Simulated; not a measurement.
Calculated 81Br NMR of the central transition for PbIBr

Cell: a computed structure from the Materials Project (it need not be an observed phase).

```
Pb I Br
1.0
     8.95723    0.00000    0.00000
     0.00000    4.51839    0.00000
     0.00000    0.00000   10.87950
Pb I Br
4 4 4
Direct
  0.14914 0.75000 0.84587
  0.85086 0.25000 0.15413
  0.35086 0.25000 0.34587
  0.64914 0.75000 0.65413
  0.99858 0.25000 0.67616
  0.50142 0.75000 0.17616
  0.00142 0.75000 0.32384
  0.49858 0.25000 0.82384
  0.34313 0.75000 0.54951
  0.65687 0.25000 0.45049
  0.84313 0.75000 0.95049
  0.15687 0.25000 0.04951
```

Sites (sets of like atoms) are named by element and the number of their first atom in this list.

Level of theory: DFT, PBE, plane waves and PAW, scalar-relativistic, 420 eV cutoff, Γ-centred 3×6×3 k-points, Fermi–Dirac smearing 0.02 eV.

81Br has I = 3/2 and Q = 257.9 mb (Pyykkö 2018); at 21.1 T its Larmor frequency is ν₀ = 243.5 MHz. Only the quadrupole interaction is simulated: positions count from each site's isotropic chemical shift, and shift anisotropy, dipolar and J coupling are left out.

Question: Give C_Q, η, the quadrupolar product P_Q = |C_Q|(1 + η²/3)^½, the second-order isotropic shift and the breadth of the pattern (static powder) for each Br site.

Answer: 

```tsv
site	first shell	C_Q (MHz)	η	P_Q (MHz)	δ_QIS (ppm)	breadth (kHz)
Br	4 Pb at 2.97–3.66 Å	62.0	0.03	62.0	-1620	2109
```

δ_QIS = −(ν_Q²/30ν₀²)[I(I+1) − 3/4](1 + η²/3) × 10⁶ ppm with ν_Q = 3|C_Q|/[2I(2I−1)]; it falls as 1/B₀² in ppm, and the breadth as 1/B₀ in kHz.

Without spin–orbit coupling the gradients at and beside Pb can be off by some per cent, at some sites by more.

A run of the calculation behind this (12 atoms in its input) took 47 s of wall time on one thread of Arm Neoverse V2. The command was `dft run input.yaml --threads 1 --pin off --max-ram 2560MiB --backend cpu --events-out ev --progress --plain --runs-dir out`. The host was shared with other jobs. The program was a development build.
